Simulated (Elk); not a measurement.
ScCu (Pm-3m): loss function against momentum transfer

```
CELL_PARAMETERS angstrom
3.25600 0.00000 0.00000
0.00000 3.25600 0.00000
0.00000 0.00000 3.25600
ATOMIC_POSITIONS crystal
Sc 0.50000 0.50000 0.50000
Cu 0.00000 0.00000 0.00000
```

Unless marked otherwise, the numbers come from PBEsol, all-electron APW+lo in Elk 11.2.3 with local patches, scalar-relativistic. k mesh 8×8×8, line width of 0.190 eV, RKmax 7.5. Cell and positions are as listed in the database, not relaxed.

Random-phase approximation with local fields up to 1.8 bohr⁻¹ and an energy cutoff (emaxrf) of 36 eV, q along [110], window to 25 eV, curves smoothed by a further Gaussian of 0.3 eV.

(1) Where does the highest loss peak inside the window lie at each momentum transfer?

(2) Tabulate −Im 1/ε(q, E).

## Answers

(1) 

```
q (Å⁻¹)  peak (eV)  height
  0.341      14.37    1.61
  0.682      14.80    1.41
  1.023      17.28    1.17
```

The highest peak can change from one feature to another as q grows.

(2) 

```csv
E (eV),q = 0.34,q = 0.68,q = 1.02
0.8,0.019,0.028,0.031
1.4,0.051,0.045,0.032
2.0,0.099,0.062,0.041
2.6,0.107,0.087,0.072
3.2,0.103,0.110,0.106
3.8,0.115,0.122,0.129
4.4,0.124,0.142,0.159
5.0,0.119,0.148,0.169
5.6,0.122,0.151,0.182
6.2,0.139,0.170,0.185
6.8,0.173,0.204,0.219
7.4,0.179,0.229,0.248
8.0,0.205,0.258,0.261
8.6,0.245,0.300,0.337
9.2,0.323,0.360,0.351
9.8,0.439,0.394,0.344
10.4,0.528,0.453,0.359
11.0,0.657,0.500,0.394
11.6,0.925,0.608,0.434
12.2,1.190,0.666,0.421
12.8,1.381,0.761,0.471
13.4,1.450,0.886,0.534
14.0,1.550,1.142,0.620
14.6,1.580,1.388,0.743
15.2,1.378,1.328,0.833
15.8,1.242,1.183,0.852
16.4,1.315,1.291,0.937
17.0,1.278,1.381,1.138
17.6,0.969,1.202,1.134
18.2,0.974,1.056,1.070
18.8,0.891,0.976,1.135
19.4,0.759,0.902,1.050
20.0,0.700,0.771,0.885
20.6,0.671,0.707,0.780
21.2,0.682,0.710,0.759
21.8,0.647,0.704,0.760
22.4,0.522,0.583,0.694
23.0,0.439,0.489,0.588
23.6,0.370,0.410,0.490
24.2,0.381,0.395,0.475
24.8,0.371,0.378,0.465
```

Caveats: filled d bands lie too high at this level, so their transitions start too early; this read-out of Elk was held against a second program or published values on a few crystals only; spectra summed at the mesh points alone; local fields cut at few waves; the k mesh is coarse, so small wiggles aren't features, and a higher peak can lie above the window.

Cost: 3 timed runs behind this (inputs of 2 atoms) took 1.7 to 1.8 min of wall time each, on one thread of Intel Xeon 6975P-C (Granite Rapids). Launch command: `OMP_NUM_THREADS=1 elk`. The hosts were shared with other jobs.
